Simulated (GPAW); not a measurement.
Runs of GPAW 26.7.0 on Ti2AlC. Symmetry: P6_3/mmc, No. 194, hexagonal system. Conventional cell: a = 3.057 Å, b = 3.057 Å, c = 13.686 Å, α = 90.00°, β = 90.00°, γ = 120.00°. Around Ti (site symmetry 3m) lie 3 C at 2.11 Å. Al (site symmetry -6m2) has 6 Ti at 2.88 Å and 6 Al at 3.06 Å as nearest neighbours. Around C (site symmetry -3m) lie 6 Ti at 2.11 Å. The cell comes from a database or a generator and needn't be the stable form of this composition.

```csv
task,level,potentials or basis,k mesh,cutoff (eV),maxiter,band path,band points,convergence,gap on the mesh (eV),pressure (GPa),largest force (eV/Å)
band structure,LDA,"the program's PAW data sets (release 1.2.1) made for this functional, pw",7 × 7 × 2,800,150,"GMKGALHA,LM,KH",60,-,-,-6.9,0.48
band structure,PBEsol,"PAW data sets generated in the run's folder for this functional, pw",7 × 7 × 2,800,150,"GMKGALHA,LM,KH",60,-,-,-2.9,0.28
single point,PBEsol,"PAW data sets generated in the run's folder for this functional, pw",10 × 10 × 2,800,150,-,-,-,none,(b),0.28
single point,LDA,"the program's PAW data sets (release 1.2.1) made for this functional, pw",8 × 8 × 2,600,120,-,-,default,none,(a),0.51
```

Alike in all rows: no spin polarisation; cell as given; smearing fermi-dirac 0.05 eV.

**Question.** Fill in the values left out.

**Answer.** (a) -7.0; (b) -2.8.

Caveats: the cutoff is short for stress and forces, so pressures can be off by a GPa or more (some runs).

A gap of «none» marks a metal or a gap under the smearing width.

Wall times with 8 atoms in the input: PBEsol single point, 2.9 min; LDA single point, 3.1 min; PBEsol band structure, 6 min; LDA band structure, 6.1 min. They ran on one thread of Arm Neoverse N1 or Arm Neoverse V2. Each time covers all that its run computed. The hosts were shared with other jobs, which can slow a run.
